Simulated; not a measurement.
Wanted: the native input for a run.

```
Task                                : band structure
Functional                          : PBE
Potentials or basis                 : built-in PAW
Cutoff                              : 420 eV (not typed: the program's choice for these potentials)
k mesh                              : 10 × 10 × 8
Occupations                         : fermi-dirac, width 0.05 eV
Spin                                : no spin polarisation
Path                                : [["G", "M", "K", "G", "A", "L", "H", "A"], ["L", "M"], ["K", "H"]]
Points for each segment of the path : 14
```

Crystal: NbB2.

```
Nb B
1.0
     3.08600    0.00000    0.00000
    -1.54300    2.67255    0.00000
     0.00000    0.00000    3.30600
Nb B
1 2
Direct
  0.00000 0.00000 0.00000
  0.66667 0.33333 0.50000
  0.33333 0.66667 0.50000
```

The input as run:

input.yaml

```yaml
crystal:
  lattice:
    - [3.086, 0.0, 0.0]
    - [-1.543, 2.6725543961, 0.0]
    - [0.0, 0.0, 3.306]
  atoms:
    - { symbol: Nb, position: [0.0, 0.0, 0.0] }
    - { symbol: B, position: [0.6666666667, 0.3333333333, 0.5] }
    - { symbol: B, position: [0.3333333333, 0.6666666667, 0.5] }
hamiltonian:
  xc: pbe
  pseudopotentials: { kind: paw }
kpoints:
  mp_grid: { grid: [10, 10, 8] }
  band_path:
    path:
      - [[0.0, 0.0, 0.0], [0.5, 0.0, 0.0], [0.3333333333, 0.3333333333, 0.0], [0.0, 0.0, 0.0], [0.0, 0.0, 0.5], [0.5, 0.0, 0.5], [0.3333333333, 0.3333333333, 0.5], [0.0, 0.0, 0.5]]
      - [[0.5, 0.0, 0.5], [0.5, 0.0, 0.0]]
      - [[0.3333333333, 0.3333333333, 0.0], [0.3333333333, 0.3333333333, 0.5]]
    npoints: 14
scf:
  occupations: { method: fermi_dirac, width: 0.05 }
  n_extra_bands: 7
output:
  forces: true
  stress: true
  eigenvalues: true
  fatbands: false
  write_density: true
  write_potential: true
  elf: true
  volumetric_format: npy
```

Potentials or basis: built-in PAW.

Launch:

```bash
$ dft run input.yaml --threads 2 --pin off --max-ram 5632MiB --backend cpu --events-out ev --progress --plain --runs-dir out
```

Results of the run:

| Property | Result |
| --- | --- |
| Pressure | 6.4 GPa |
| Band gap on the k mesh | none (metal or under the smearing width) |

Run time: 1.3 s on 2 threads of Intel(R) Xeon(R) Platinum 8488C (Sapphire Rapids), with other jobs on the host, peak memory 0.39 GiB.
